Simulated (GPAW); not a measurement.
# InP (P6_3mc) in GPAW: single point with PBE

Aim: the single point of InP with PBE.

Program: GPAW 26.7.0. These are calculated values, not measurements. Logs are shortened: lines on timing, memory, paths and dates and some standing lists are left out, and cuts for length are marked. The log counts tension as positive stress, the text compression.

**1. The crystal as given**

It takes space group P6_3mc (No. 186, hexagonal). The conventional cell has a = 4.168 Å, b = 4.168 Å, c = 6.840 Å, α = 90.00°, β = 90.00°, γ = 120.00°. Around In (site symmetry 3m) lie 4 P at 2.55 to 2.56 Å. Around P (site symmetry 3m) lie 4 In at 2.55 to 2.56 Å.

Measurements of this composition are mostly on another form, of space group No. 216.

**2. Single point, PBE**

The input, run.py:

```python
from ase import Atoms
from ase.dft.bandgap import bandgap
from ase.io import write
from ase.units import GPa
from gpaw import GPAW, PW

atoms = Atoms(['In', 'In', 'P', 'P'],
              cell=[[4.1681106533, 0.0, 0.0],
                    [-2.0840553266, 3.6096897115, 0.0],
                    [0.0, 0.0, 6.83999007]],
              scaled_positions=[[0.3333333333, 0.6666666667, 0.00019625],
                                [0.6666666667, 0.3333333333, 0.50019625],
                                [0.3333333333, 0.6666666667, 0.37480475],
                                [0.6666666667, 0.3333333333, 0.87480475]],
              pbc=True)

calc = GPAW(mode=PW(600),
            xc='PBE',
            kpts={'size': (7, 7, 4), 'gamma': True},
            occupations={'name': 'methfessel-paxton', 'order': 0, 'width': 0.02},
            nbands=31,
            convergence={'density': 1e-05, 'energy': 1e-05},
            maxiter=150,
            txt='gpaw.txt')
atoms.calc = calc
energy = atoms.get_potential_energy()
forces = atoms.get_forces()
stress = atoms.get_stress()
calc.write('gs.gpw')
write('result.traj', atoms)
print(f'Energy: {energy:.6f} eV')
print('Forces (eV/A):')
print(forces.round(4))
print('Stress (GPa):', (stress / GPa).round(3))
print('Fermi level:', round(calc.get_fermi_level(), 4), 'eV')
print(f'Gap: {bandgap(calc)[0]:.4f} eV, direct: {bandgap(calc, direct=True)[0]:.4f} eV')
```

Potentials or basis: GPAW PAW data sets (gpaw-data 1.2.1), pw.

Started as:

```console
$ OMP_NUM_THREADS=1 python run.py
```

gpaw.txt:

```text
__  _  _
 | _ |_)|_||  |
 |__||  | ||/\| - 26.7.0

Input parameters:
  mode=PW(ecut=600.0),
  convergence={'density': 1e-05, 'energy': 1e-05},
  kpts=MonkhorstPack(size=(7, 7, 4), gamma=True),
  maxiter=150,
  nbands=31,
  occupations=Occupations(name='methfessel-paxton', order=0, width=0.02),
  xc=XC(name='PBE')

Diagonalizing LCAO Hamiltonian
Converting LCAO to pw mode

            P

            In
        P

        In

Atoms  # Å, Bohr magnetons
|   | symbol |         x |        y |        z |    initial magnetic moments |
|---|--------|-----------|----------|----------|-----------------------------|
| 0 |     In | -0.000000 | 2.406460 | 0.001342 | ( 0.0000,  0.0000,  0.0000) |
| 1 |     In |  2.084055 | 1.203230 | 3.421337 | ( 0.0000,  0.0000,  0.0000) |
| 2 |      P | -0.000000 | 2.406460 | 2.563661 | ( 0.0000,  0.0000,  0.0000) |
| 3 |      P |  2.084055 | 1.203230 | 5.983656 | ( 0.0000,  0.0000,  0.0000) |

Unit cell  # Å
| periodic |         x |        y |        z |  lengths |     angles |
|----------|-----------|----------|----------|----------|------------|
|      yes |  4.168111 | 0.000000 | 0.000000 | 4.168111 |  90.000000 |
|      yes | -2.084055 | 3.609690 | 0.000000 | 4.168111 |  90.000000 |
|      yes |  0.000000 | 0.000000 | 6.839990 | 6.839990 | 120.000000 |

Number of symmetries: 6
Symmetry operations  # r_c * U_cc + t_c -> r_c
|   | kind |            matrix            |
|---|------|------------------------------|
| 0 |  σ   |  1, 1, 0,  0,-1, 0,  0, 0, 1 |
| 1 |  E   |  1, 0, 0,  0, 1, 0,  0, 0, 1 |
| 2 |  C3  |  0, 1, 0, -1,-1, 0,  0, 0, 1 |
| 3 |  σ   |  0,-1, 0, -1, 0, 0,  0, 0, 1 |
| 4 |  σ   | -1, 0, 0,  1, 1, 0,  0, 0, 1 |
| 5 |  C3  | -1,-1, 0,  1, 0, 0,  0, 0, 1 |

BZ-sampling:
  Number of BZ points: 196
  Number of IBZ points: 28

  Monkhorst-Pack size: [7, 7, 4]
  Monkhorst-Pack shift: [0.0, 0.0, 0.125]

K-points  # in reciprocal-cell coordinates
|     |                                coordinates |     weight |
|-----|--------------------------------------------|------------|
|   0 | (  0.00000000,   0.00000000,   0.00000000) | 0.00510204 |
|   1 | (  0.00000000,   0.00000000,   0.25000000) | 0.01020408 |
|   2 | (  0.00000000,   0.00000000,   0.50000000) | 0.00510204 |
|   3 | (  0.14285714,   0.00000000,  -0.25000000) | 0.03061224 |
|   4 | (  0.14285714,   0.00000000,   0.00000000) | 0.03061224 |
|   5 | (  0.14285714,   0.00000000,   0.25000000) | 0.03061224 |
|   6 | (  0.14285714,   0.00000000,   0.50000000) | 0.03061224 |
|   7 | (  0.28571429,  -0.14285714,   0.00000000) | 0.03061224 |
|   8 | (  0.28571429,  -0.14285714,   0.25000000) | 0.06122449 |
|   9 | (  0.28571429,  -0.14285714,   0.50000000) | 0.03061224 |
| ... |                                            |            |
|  27 | (  0.42857143,   0.42857143,   0.50000000) | 0.03061224 |

Plane wave coefficients: 3458
Cutoff: 600.0 eV

Spin-components: 1 (collinear spins)
Bands:           31
Projectors:      22
Spin-degeneracy: 2
Datatype:        complex128

Parallelization:
  kpt:    1
  domain: 1
  band:   1

Density:
  Valence electrons: 36.0
  Components: 1
  Grid points: [24 24 40]
  Charge: 0.0  # |e|

Potential:
  Grid points: [24 24 40]

species:
  In:
    name:    Indium
    Z:       49.0
    valence: 13
    core:    36
    charge:  0.0  # [|e|]
    compensation charges:
      type: gauss
      rc: 0.36  # [Å]
      lmax: 2
    cutoffs:
      filter: 2.09  # [Å]
      core: 2.48  # [Å]
    projectors
    | kind |    occ | energy [eV] | rcut [Å] |
    |------|--------|-------------|----------|
    |   5s |  2.000 |      -8.203 |    1.185 |
    |   5p |  1.000 |      -2.521 |    1.244 |
    |   4d | 10.000 |     -18.629 |    1.148 |
    |    s |        |      19.008 |    1.185 |
    |    p |        |      24.691 |    1.244 |
    |    d |        |       8.583 |    1.148 |

    Using partial waves for In as LCAO basis

  P:
    name:    Phosphorus
    Z:       15.0
    valence: 5
    core:    10
    charge:  0.0  # [|e|]
    compensation charges:
      type: gauss
      rc: 0.30  # [Å]
      lmax: 2
    cutoffs:
      filter: 1.69  # [Å]
      core: 1.81  # [Å]
    projectors
    | kind |    occ | energy [eV] | rcut [Å] |
    |------|--------|-------------|----------|
    |   3s |  2.000 |     -13.968 |    0.953 |
    |   3p |  3.000 |      -5.506 |    0.953 |
    |    s |        |      13.244 |    0.953 |
    |    p |        |      21.705 |    0.953 |
    |    d |        |       0.000 |    0.953 |

    Using partial waves for P as LCAO basis

Reference energy: -338556.666638  # eV

eigensolver:
  PPCG
  Converge bands: occupied
  niter=2

density mixing:
  MSR1-Mixer
  Pratt-step length: 0.05
  Maximum mixing coefficient: 0.75
  Old densities: 10
  SVD Regularization: 0.005
  Good broyden scale: 1.0
  Trust region scale: 1.0
  Backstep threshold: 4.0
  History deletion threshold: 6.0
  Fourier metric: weight=20.0, sigma=0.015

occupation numbers:
  Methfessel-Paxton:
    width: 0.0200  # eV
    order: 0

poisson solver:
  ecut: 4800.0  # eV

xc functional:
  name: PBE with 2 nearest neighbor stencil

convergence criteria:
[... 6 lines left out ...]
|iter     | |      energy | eigst |  dens |
|---------|-|-------------|-------|-------|
|iter:   1| |  -17.933001 | -0.27 |       |
|iter:   2| |  -17.783914 | -2.15 | -1.11 |
|iter:   3| |  -17.235231 | -1.66 | -1.16 |
|iter:   4| |  -17.233770 | -3.08 | -1.73 |
|iter:   5| |  -17.233995 | -3.84 | -2.24 |
|iter:   6| |  -17.234114c| -5.17 | -2.97 |
|iter:   7| |  -17.234128c| -6.13 | -3.49 |
|iter:   8| |  -17.234126c| -6.79 | -3.85 |
|iter:   9| |  -17.234126c| -8.14c| -4.72 |
|iter:  10| |  -17.234126c| -8.74c| -5.36c|

Converged in 10 steps
Energy contributions relative to reference atoms: (reference = -338556.666638)

Energy contributions:
  Kinetic:          41.625722
  Coulomb:         -38.458530
  Zero:              0.253668
  External:          0.000000
  Xc:              -20.654985
  Entropy:          -0.000000
  Spinorbit:         0.000000
  ----------------------------
  Free energy:     -17.234126
  Extrapolated:    -17.234126

dipole moment: (-0.000007, 0.000007, -19.771244)  # |e|*Ang

Fermi level: 5.019
Eigenvalues  # (at kpt = [0.000, 0.000, 0.000])
| band index |      eig [eV] | occ [0-2] |
|------------|---------------|-----------|
|          0 |        -9.489 |     2.000 |
|        ... |               |           |
|         10 |        -6.695 |     2.000 |
|         11 |        -5.027 |     2.000 |
|         12 |        -0.940 |     2.000 |
|         13 |         3.718 |     2.000 |
|         14 |         3.718 |     2.000 |
|         15 |         4.625 |     2.000 |
|         16 |         4.729 |     2.000 |
|         17 |         4.729 |     2.000 |
|         18 |         5.382 |     0.000 |
|         19 |         5.927 |     0.000 |
|         20 |         8.660 |     0.000 |
|         21 |         8.660 |     0.000 |
|         22 |         8.951 |     0.000 |
|         23 |        10.151 |     0.000 |
|         24 |        10.151 |     0.000 |
|         25 |        12.352 |     0.000 |
|        ... |               |           |
|         30 |        14.334 |     0.000 |

Gap: 0.653 eV
Transition (v -> c):
  (s=0, k=0, n=17, [0.00, 0.00, 0.00]) -> (s=0, k=0, n=18, [0.00, 0.00, 0.00])
No difference between direct/indirect transitions

Forces  # eV/Ang
|        x |        y |        z |
|----------|----------|----------|
|  0.00000 | -0.00000 |  0.00096 |  # In   0
|  0.00000 |  0.00000 |  0.00087 |  # In   1
|  0.00000 |  0.00000 | -0.00106 |  # P    2
| -0.00000 |  0.00000 | -0.00087 |  # P    3

Stress tensor  # eV/Ang^3
|         x |         y |         z |
|-----------|-----------|-----------|
| -0.009100 |  0.000000 |  0.000000 |
|  0.000000 | -0.009100 | -0.000000 |
|  0.000000 | -0.000000 | -0.009101 |

# Writing to gs.gpw (mode='')
```

It took 50 s on 1 thread of Intel Xeon Platinum 8259CL at 2.50GHz (Skylake/Cascade Lake), shared host; peak memory 0.23 GiB.

What came out:

```
Free energy            : -17.2341 eV
Pressure               : 1.5 GPa
Band gap on the k mesh : 0.65 eV, direct
```

Caveat: spin-orbit coupling is left out, which moves the levels of the heavy elements.
